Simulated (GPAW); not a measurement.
The system is HBr.

```
CELL_PARAMETERS angstrom
3.35378 0.00000 0.00000
1.67689 4.03881 0.00000
1.67689 0.00000 4.25440
ATOMIC_POSITIONS crystal
Br 0.50977 0.99728 0.98875
H 0.01527 0.00126 0.99653
```

The cell comes from a database or a generator and needn't be the stable form of this composition.

Base run:

| Quantity | Value |
| --- | --- |
| Program | GPAW 26.7.0 |
| Functional | LDA |
| Potentials or basis | the program's PAW data sets (release 1.2.1) made for this functional |
| Cutoff | 600 eV |
| Basis | pw |
| k mesh | 9 × 7 × 6 |
| Occupations | gaussian, width 0.02 eV |
| Spin | no spin polarisation |

Its results: band gap on the k mesh 1.63 eV, indirect (least direct gap 2.00 eV); pressure -0.7 GPa; largest force 0.541 eV/Å.

Problem. The run is repeated on the same cell with these changes: functional from LDA to RPBE; occupations from gaussian, width 0.02 eV to gaussian, width 0.1 eV. What comes out?

Solution. Band gap on the k mesh 1.53 eV, indirect (least direct gap 1.88 eV); pressure 1.0 GPa; largest force 0.704 eV/Å.

Caveats: an odd mesh through Γ misses points on the zone boundary, where band edges often lie.

Wall time of the runs with 2 atoms in the input: LDA single point, 36 s; RPBE single point, 36 s. They ran on one thread of Arm Neoverse V2. This isn't a like-for-like benchmark. The hosts were shared, so the times are rough.
